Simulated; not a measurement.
## Formation energy of CrAgSe2

Level of theory: DFT, PBE, scalar-relativistic, collinear spin; plane waves to 420 eV with PAW datasets, 10×10×10 k-mesh, Gaussian smearing of 0.05 eV; PAW files: the program's generated set soft_2.

The chain of runs began from a cell as deposited in COD, expanded in volume.

The structure is trigonal, space group R3m (No. 160). Conventional cell: a = 3.754 Å, b = 3.754 Å, c = 21.083 Å, α = 90.00°, β = 90.00°, γ = 120.00°. Around Cr (site symmetry 3m) lie 6 Se at 2.53 to 2.58 Å. Ag (site symmetry 3m) has 4 Se at 2.55 to 2.80 Å as nearest neighbours. Around Se (site symmetry 3m) lie 3 Cr at 2.53 Å and 1 Ag at 2.55 Å. Around Se (site symmetry 3m) lie 3 Cr at 2.58 Å and 3 Ag at 2.80 Å. (Shells end 15 % past the nearest neighbour.)

The elements were computed in their standard states with the same datasets, cutoff and functional. The compound's run is ferromagnetic, with site spin moments Cr 2.83; Se -0.09, -0.05 μB. Total energies depend on the potentials used, so only differences within one code and one set of settings carry meaning.

Energy of the relaxed cell (4 atoms, smearing extrapolated to zero): -21907.890 eV. Elements, in eV/atom: Cr -3377.749, Ag -7590.556, Se -5469.079.

Problem. What is the formation energy?

Solution. [-21907.890 − (1 × -3377.749 + 1 × -7590.556 + 2 × -5469.079)] / 4 = -0.36 eV/atom, or -34 kJ per mole of atoms.

The value is for 0 K, without zero-point energy. Uncorrected semilocal values for oxides, chalcogenides and halides often miss by tenths of an eV an atom. A negative value shows stability against the elements alone, not against other compounds or structures.

The run wasn't fully tested for a lower electronic state. Site moments are of spin, integrated over atomic spheres. The relaxed cell is 4 % larger in volume than the cell of this structure in the Crystallography Open Database (20.66 Å³/atom, 1973).

Run time: the run behind this (4 atoms in its input, 2 SCF iterations) took 88 s on 4 threads of Arm Neoverse V2, with a peak memory of 1.8 GiB. Command: `dft run input.yaml --threads 4 --pin off --max-ram 7168MiB --backend cpu --events-out ev --progress --plain --runs-dir out`. The host was shared with other jobs. The program was a development build.
